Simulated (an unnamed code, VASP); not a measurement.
# NiO2: VASP beside the unnamed code

```
Ni O
1.0
     2.78399    0.00000    0.00000
    -1.39199    2.41100    0.00000
     0.00000    0.00000    4.97261
Ni O
1 2
Direct
  0.00000 0.00000 0.50000
  0.66667 0.33333 0.68766
  0.33333 0.66667 0.31234
```

The cell comes from a database or a generator and needn't be the stable form of this composition.

Alike in both runs: functional PBEsol; k mesh 12 × 12 × 6; occupations gaussian, width 0.02 eV; no spin polarisation.

The unnamed code relaxed the structure, and its values are those at the end. VASP's run is a single point on that final structure, the one shown.

|  | VASP | unnamed code |
| --- | --- | --- |
| version | VASP 6.6.1 | unnamed code |
| potentials or method | VASP PAW PBE potentials, release 64 (Ni, O) | scalar-relativistic, plane waves, PAW |
| plane-wave cutoff (eV) | 520 | 520 |
| valence electrons in the cell | 22 | 30 |

The unnamed code gave:

```
gap on the k mesh at the Fermi level (eV) : 1.07
least direct gap on the mesh (eV)         : 1.30
pressure (GPa)                            : 0.0
rms of the force components (eV/Å)        : 0.000
```

Problem. Estimate VASP's values.

Solution. gap on the k mesh at the Fermi level (eV): 1.05; least direct gap on the mesh (eV): 1.28; pressure (GPa): 0.7; rms of the force components (eV/Å): 0.031.

The two sets of potentials don't hold the same shells in valence.

Caveats: the PAW data sets were made with another functional, which shifts forces and pressure a little (VASP). A k mesh can miss the band edges. Spin polarisation is off, so any magnetic state and its effect on volume and gap are missing.

Time and hardware:

- unnamed code: 67 s of wall time on 1 thread of an Intel Xeon Platinum 8375C (Ice Lake), started by `dft run input.yaml --threads 1 --pin off --max-ram 2048MiB --backend cpu --events-out ev --progress --plain --runs-dir out`.

Each run was timed once on a shared host, so it is rough. The unnamed code's time covers its whole relaxation, of 12 steps. The unnamed code was a development build. These times show the scale of the cost.
